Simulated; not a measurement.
# Response of TiRh to small distortions

```
CELL_PARAMETERS angstrom
2.98800 0.00000 0.00000
0.00000 2.98800 0.00000
0.00000 0.00000 3.35000
ATOMIC_POSITIONS crystal
Ti 0.50000 0.50000 0.50000
Rh 0.00000 0.00000 0.00000
```

Atom numbers follow the list: Ti1, Rh2.

The cell is COD entry 1523124, as deposited and not checked against the literature; nothing was relaxed.

Spin polarisation is left out, and whether a magnetic state lies lower isn't shown here.

Level of theory: DFT, PBE, all-electron LAPW, scalar-relativistic.

Numerical set-up: a Γ-centred 14×14×12 k mesh, Fermi–Dirac smearing of 0.05 eV, basis error target 0.25 meV/atom, no spin polarisation.

The unchanged cell is at 0.49 GPa.

In a metal, stresses and small energies carry noise from the k mesh.

x, y and z are the Cartesian axes of the cell as listed; fractional coordinates follow a strain, and an engineering shear is twice the off-diagonal strain component.

(1) One change gave: energy change -1 meV/atom; stress change (xx, yy, zz, yz, xz, xy) 0.41, 0.41, -1.13, 0.00, 0.00, 0.00 GPa, compression positive. Which change was it?
A. z strained by +1.5 % at fixed volume
B. atom 2 (Rh) moved by (0.0849, 0.0849, 0.0000) Å
C. z strained by -1 % at fixed volume

Answers

(1) A. For z strained by -1 % at fixed volume: energy change +2 meV/atom; stress change (xx, yy, zz, yz, xz, xy) -0.12, -0.12, 0.57, 0.00, 0.00, 0.00 GPa, compression positive. For atom 2 (Rh) moved by (0.0849, 0.0849, 0.0000) Å: energy change +14 meV/atom; stress change (xx, yy, zz, yz, xz, xy) 0.71, 0.71, 0.85, 0.00, 0.00, 0.13 GPa, compression positive; change of the force on Rh2 (-0.333, -0.333, 0.000) eV/Å.

Cost: 4 timed runs behind this (inputs of 2 atoms) took 63 s to 4.8 min of wall time each, on one thread (processor not recorded). The program was a development build.
